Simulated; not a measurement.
Input and command of a plane-wave DFT calculation:

```yaml
crystal:
  lattice:
    - [0.0, 2.7765752818, 2.7765752818]
    - [2.7765752818, 0.0, 2.7765752818]
    - [2.7765752818, 2.7765752818, 0.0]
  atoms:
    - { symbol: Ge, position: [0.0, 0.0, 0.0] }
    - { symbol: Se, position: [0.5, 0.5, 0.5] }
basis:
  ecutwfc: 420
kpoints:
  mp_grid: { grid: [12, 12, 12] }
hamiltonian:
  xc: lda
scf:
  occupations: { method: fixed }
output:
  forces: true
  stress: true
  eigenvalues: true
```

```bash
dft run input.yaml --threads 1 --pin off --max-ram 3072MiB --backend cpu --events-out ev --progress --plain --runs-dir out
```

Processor: Arm Neoverse V1, 1 thread, on a host shared with other jobs.

Estimate time, memory and problem size.

About 3.6 s on 1 thread of Arm Neoverse V1 (shared host), peak memory 0.33 GiB. It solves 19 bands at 72 k points (the mesh reduced by the symmetry that the task leaves, which can be less than the crystal's) with about 869 plane waves, in 7 SCF iterations.
